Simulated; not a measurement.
LaTl₃: one input, then a changed one

Structure from Materials Project entry mp-2001 (possibly hypothetical), not relaxed further.

First run: DFT, PBE, PAW with the program's default frozen-core files, scalar-relativistic.

Command: `dft run input.yaml --threads 1 --pin off --max-ram 4096MiB --backend cpu --events-out ev --progress --plain --runs-dir out` The run took about 32 s on 1 thread of a shared machine.

```yaml
crystal:
  lattice:
    - [4.86194488, 0.0, 0.0]
    - [0.0, 4.86194488, 0.0]
    - [0.0, 0.0, 4.86194488]
  atoms:
    - { symbol: La, position: [0.0, 0.0, 0.0] }
    - { symbol: Tl, position: [0.0, 0.5, 0.5] }
    - { symbol: Tl, position: [0.5, 0.5, 0.0] }
    - { symbol: Tl, position: [0.5, 0.0, 0.5] }
kpoints:
  mp_grid: { grid: [8, 8, 8] }
  band_path:
    path:
      - [0.0, 0.0, 0.0]
      - [0.0, 0.5, 0.0]
      - [0.5, 0.5, 0.0]
      - [0.0, 0.0, 0.0]
      - [0.5, 0.5, 0.5]
      - [0.0, 0.5, 0.0]
      - [0.5, 0.5, 0.5]
      - [0.5, 0.5, 0.0]
    npoints: 8
scf:
  occupations: { method: fermi_dirac, width: 0.03 }
hamiltonian:
  xc: pbe
  pseudopotentials: { kind: paw }
output:
  forces: true
  stress: true
  eigenvalues: true
  efg: { contact_densities: true }
  populations: true
  bader: true
  dos: { projected: true, de: 0.2, e_range: [-14, 8] }
  write_density: true
  write_potential: true
  elf: true
  volumetric_format: npy
```

Result: converged; pressure 1.17 GPa; no gap on the k mesh; 6 SCF iterations.

No spin–orbit coupling, which matters for the heavy atoms here.

A second input differs as follows:

```diff
@@ -23,5 +23,5 @@
     npoints: 8
 scf:
-  occupations: { method: fermi_dirac, width: 0.03 }
+  max_iter: 50
 hamiltonian:
   xc: pbe
@@ -33,9 +33,3 @@
   efg: { contact_densities: true }
   populations: true
-  bader: true
-  dos: { projected: true, de: 0.2, e_range: [-14, 8] }
-  write_density: true
-  write_potential: true
-  elf: true
-  volumetric_format: npy
```

What is wrong with it, and what does the program do?

The fault is no occupation method. The run refused before any iteration. The log ends:
```
Error: YAML parse error: `scf.occupations.method` is required: fixed only where the cell keeps a band gap throughout the run, explicit beside scf.occupations.values (under evaluate: without them), else a smearing such as fermi_dirac (scf.occupations.width is optional; its entry in the input reference gives the default)
```
